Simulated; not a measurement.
**HgI (I4/mmm): lattice vibrations**

```
Hg I
1.0
    -2.41970    2.41970    5.82955
     2.41970   -2.41970    5.82955
     2.41970    2.41970   -5.82955
Hg I
2 2
Direct
  0.11226 0.11226 0.00000
  0.88774 0.88774 0.00000
  0.34879 0.34879 0.00000
  0.65121 0.65121 0.00000
```

The conventional cell has a = 4.839 Å, b = 4.839 Å, c = 11.659 Å, α = 90.00°, β = 90.00°, γ = 90.00°. Around Hg (atom 1) lie 1 Hg at 2.62 Å and 1 I at 2.76 Å. I (atom 3) is surrounded by 1 Hg at 2.76 Å.

Unless marked otherwise, the numbers come from PBEsol, all-electron LAPW, scalar-relativistic. k mesh 6×6×6, fixed occupations, basis error target 1 meV/atom. The cell was relaxed by PAW under this functional.

Atoms are displaced by 0.01 Å in the primitive cell, which gives the zone-centre modes alone. Negative values stand for unstable modes. The zone centre has no LO-TO term.

Problem. Is the structure dynamically stable at these wave vectors?

Solution. Yes, no mode is unstable there; wave vectors off this mesh aren't tested.

Problem. How do the optical zone-centre modes decompose, and which are active?

Solution. Point group 4/mmm: Γ_opt = 2Eg + Eu + 2A1g + A2u.

| label | cm⁻¹ | activity | mostly |
| --- | --- | --- | --- |
| Eg | 25.2 | Raman | Hg (99 %) |
| Eu | 30.8 | IR | I (61 %) |
| Eg | 69.9 | Raman | I (99 %) |
| A1g | 102.5 | Raman | I (82 %) |
| A2u | 118.2 | IR | I (61 %) |
| A1g | 180.8 | Raman | Hg (82 %) |

Problem. How well do frozen-core PAW files reproduce these all-electron values?

Solution. With a cutoff of 420 eV and displacements of 0.0025 Å, the r.m.s. difference over the modes is 0.1 cm⁻¹; the largest difference is 180.7 (PAW) against 180.8 cm⁻¹ (LAPW).

Problem. The cell is scaled evenly to 134.479 and 138.574 Å³ (from 136.526), with free atoms relaxed and the shape held, so these aren't the values under hydrostatic pressure. What are the mode Grüneisen parameters γ = −d ln ω/d ln V?

Solution. For the highest mode, 183.7 cm⁻¹ in the small cell and 178.3 in the large one give γ ≈ 0.99. From the change of the dynamical matrix on each mode:

```tsv
point	cm⁻¹	γ
Gamma	25.2	0.49
Gamma	30.8	6.38
Gamma	69.9	0.90
Gamma	102.5	2.02
Gamma	118.2	0.99
Gamma	180.8	1.00
```

Problem. Linear response on PAW files adds the field. What are the dielectric tensor, the Born charges and the LO shift?

Solution. ε∞ = (6.61, 6.61, 15.33) along x, y, z with local fields. Born charges (xx, yy, zz): Hg1 (1.61, 1.61, 2.88); Hg2 (1.61, 1.61, 2.88); I3 (-1.61, -1.61, -2.88); I4 (-1.61, -1.61, -2.88). For q along x the macroscopic field gives longitudinal modes at 67.7 (from 30.7) cm⁻¹. For q along z the macroscopic field gives longitudinal modes at 137.8 (from 118.2) cm⁻¹. Without the field the optical modes lie at 25.1 (Eg), 30.7 (Eu), 70.0 (Eg), 102.4 (A1g), 118.2 (A2u), 180.7 (A1g) cm⁻¹. With the ions free to follow the field, the program's ε₀ is (32.03, 32.03, 20.81).

Keep in mind: no spin-orbit coupling on heavy atoms; no dispersion correction, so the spacing and stiffness between layers or molecules are poor; zone-boundary modes aren't tested; the frozen-core PAW files of the compared runs were fitted under PBE, their cores solved anew for this functional; field response not resolved by the mesh; semilocal gaps are low, and ε∞ tends to come out large.

Time and hardware: 3 of the runs behind this (PBEsol phonon) took 58 s to 12 min of wall time each, on one thread of Intel Xeon 6975P-C (Granite Rapids). Launch command: `dft run input.yaml --threads 1 --pin off --max-ram 3072MiB --backend cpu --events-out ev --progress --plain --runs-dir out`. The hosts were shared, so the times are rough. The program was a development build.
